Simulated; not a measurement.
# LaOF (R-3m): other levels of theory at one geometry

One table from this session's results is given with a row withheld; the runs are named, their logs left out.

Computed with an electronic-structure code (DFT at several levels, plane waves, PAW, unless a step's input says otherwise).

2 further runs of the same task are left out: 2 that didn't finish.

**The structure to begin with**

The structure is trigonal, space group R-3m (No. 166). The conventional cell has a = 4.065 Å, b = 4.065 Å, c = 20.373 Å, α = 90.00°, β = 90.00°, γ = 120.00°. La (site symmetry 3m) is surrounded by 4 O at 2.40 to 2.43 Å and 4 F at 2.59 to 2.65 Å. O (site symmetry 3m) has 4 La at 2.40 to 2.43 Å as nearest neighbours. F (site symmetry 3m) has 4 La at 2.59 to 2.65 Å as nearest neighbours.

Coordinates:

```
La O F
1.0
     2.03270    1.17358    6.79096
    -2.03270    1.17358    6.79096
     0.00000   -2.34716    6.79096
La O F
2 2 2
Direct
  0.24126 0.24126 0.24126
  0.75874 0.75874 0.75874
  0.12334 0.12334 0.12334
  0.87666 0.87666 0.87666
  0.37128 0.37128 0.37128
  0.62872 0.62872 0.62872
```

This cell comes from an earlier session at PBE: 16.200 Å³/atom at 0.02 GPa, on a 8×8×8 mesh, gap on the mesh 4.31 eV.

Levels to run: PBE+SOC; r²SCAN; PBEsol; LDA; HSE06. Hardware: 4 threads of Arm Neoverse V2, shared host.

The first run:

Input file input.yaml:

```yaml
crystal:
  lattice:
    - [2.0326996073, 1.1735796655, 6.7909578409]
    - [-2.0326996073, 1.1735796655, 6.7909578409]
    - [0.0, -2.347159331, 6.7909578409]
  atoms:
    - { symbol: La, position: [0.2412635457, 0.2412635457, 0.2412635457] }
    - { symbol: La, position: [0.7587364543, 0.7587364543, 0.7587364543] }
    - { symbol: O, position: [0.123341186, 0.123341186, 0.123341186] }
    - { symbol: O, position: [0.876658814, 0.876658814, 0.876658814] }
    - { symbol: F, position: [0.3712760024, 0.3712760024, 0.3712760024] }
    - { symbol: F, position: [0.6287239976, 0.6287239976, 0.6287239976] }
basis:
  ecutwfc: 420
  ecutrho_ratio: 4
kpoints:
  mp_grid: { grid: [8, 8, 8] }
hamiltonian:
  xc: pbe
scf:
  occupations: { method: gaussian, width: 0.05 }
output:
  forces: true
  stress: true
  eigenvalues: true
  populations: true
  hubbard: { sites: [{ species: La, l: f }] }
  dos: { projected: true, de: 0.02 }
  write_density: true
  write_potential: true
  elf: true
  volumetric_format: npy
magnetization:
  noncollinear: true
  spin_orbit: true
```

The run is started by

```
dft run input.yaml --threads 4 --pin off --max-ram 8192MiB --backend cpu --events-out ev --progress --plain --runs-dir out
```

Among the steps run: PBE+SOC; r²SCAN; PBEsol; LDA; HSE06.

One table of the session follows, with a row left open; its other results are not shown here.

```
  level  gap on the mesh (eV)  pressure (GPa)
    PBE                  4.31             0.0
    LDA                  4.18            -8.1
 PBEsol                     ?               ?
PBE+SOC                  4.31             0.0
 r²SCAN                  4.74            -1.6
  HSE06                  5.85            -2.2
```

Estimate the missing values for PBEsol.

**Answer.** gap on the mesh (eV): 4.24; pressure (GPa): -4.6. In the column «gap on the mesh (eV)» it lies between LDA (4.18) and PBE (4.31).

The pressure runs from -8.1 GPa (LDA) to 0.0 GPa (PBE); a negative pressure means that level wants a smaller cell, a positive one a larger cell. The gap is widest with HSE06 (5.85 eV) and narrowest with LDA (4.18 eV). Total energies of different levels have different zeros and can't be compared.

To keep in mind: Warnings in the runs' records: stress exchange threshold loose, stress scf threshold loose.

Wall time of the runs with 6 atoms in the input: LDA single point, 3.5 s; PBEsol single point, 3.5 s; r2SCAN single point, 11 s; PBE single point, 20 s; PBE single point with spin-orbit coupling, 41 s; HSE06 single point, 99 s. They ran on 4 threads of Arm Neoverse V2. This isn't a like-for-like benchmark. The machines were shared, so the times are rough. The program was a development build.
